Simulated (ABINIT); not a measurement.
The system is SnO2.

```xyz
3
Lattice="1.6171 0.9336 4.8006 -1.6171 0.9336 4.8006 0.0000 -1.8673 4.8006" Properties=species:S:1:pos:R:3 pbc="T T T"
Sn    0.0000    0.0000    7.2009
O     0.0000    0.0000   10.9861
O     0.0000    0.0000    3.4157
```

Measurements of this composition are mostly on another form, of space group No. 136.

```yaml
Program: ABINIT 10.8.3 (patched build)
Task: relaxation of cell and atoms
Functional: LDA
Potentials_or_basis: PseudoDojo NC SR LDA v0.4.1 standard
Cutoff: 1143 eV
k_mesh: 8 × 8 × 8
Occupations: fermi-dirac, width 0.05 eV
Spin: no spin polarisation
```

At the start: pressure -8.7 GPa; volume 14.50 Å³/atom.

Task: How do energy, volume and symmetry change on relaxing?

Result: Over 15 steps the energy falls by 44.3 meV/atom and the volume is 12.11 Å³/atom (-16.5 %); space group R-3m (No. 166, to 0.05 Å).

The path:
| step | energy change (eV) | largest force (eV/Å) | pressure (GPa) | volume (Å³) |
| --- | --- | --- | --- | --- |
| 1 | 0.0000 | 0.6558 | -8.70 | 43.49 |
| 2 | -0.0543 | 0.2982 | -4.43 | 42.34 |
| 3 | -0.0707 | 0.0891 | 0.18 | 41.24 |
| 4 | -0.0718 | 0.0770 | -0.13 | 41.26 |
| 5 | -0.0804 | 0.1002 | -1.59 | 40.98 |
| 6 | -0.0871 | 0.2047 | -1.90 | 40.35 |
| 7 | -0.0950 | 0.3789 | -1.35 | 39.18 |
| 8 | -0.1015 | 0.5269 | -0.12 | 37.78 |
| 9 | -0.1071 | 0.5686 | 1.41 | 36.42 |
| 10 | -0.1178 | 0.4124 | 2.20 | 35.61 |
| 11 | -0.1325 | 0.0020 | 0.49 | 36.05 |
| 12 | -0.1328 | 0.0068 | 0.07 | 36.31 |
| 13 | -0.1328 | 0.0036 | 0.03 | 36.32 |
| 14 | -0.1328 | 0.0016 | 0.02 | 36.31 |
| 15 | -0.1328 | 0.0002 | 0.00 | 36.32 |

Final structure:
```xyz
3
Lattice="1.6076 0.9282 4.0564 -1.6076 0.9282 4.0564 0.0000 -1.8563 4.0564" Properties=species:S:1:pos:R:3 pbc="T T T"
Sn    0.0000    0.0000    6.0846
O     0.0000    0.0000    9.1825
O     0.0000    0.0000    2.9867
```

Caveat: the volume moved by over 15 %.

Time and hardware: a run of the LDA cell relaxation behind this (3 atoms in its input) took 15 min (wall time) on 4 MPI ranks of Intel Xeon 6975P-C (Granite Rapids). Command: `mpirun --bind-to none -np 4 abinit run.abi > log 2>&1`. The host was shared with other jobs.
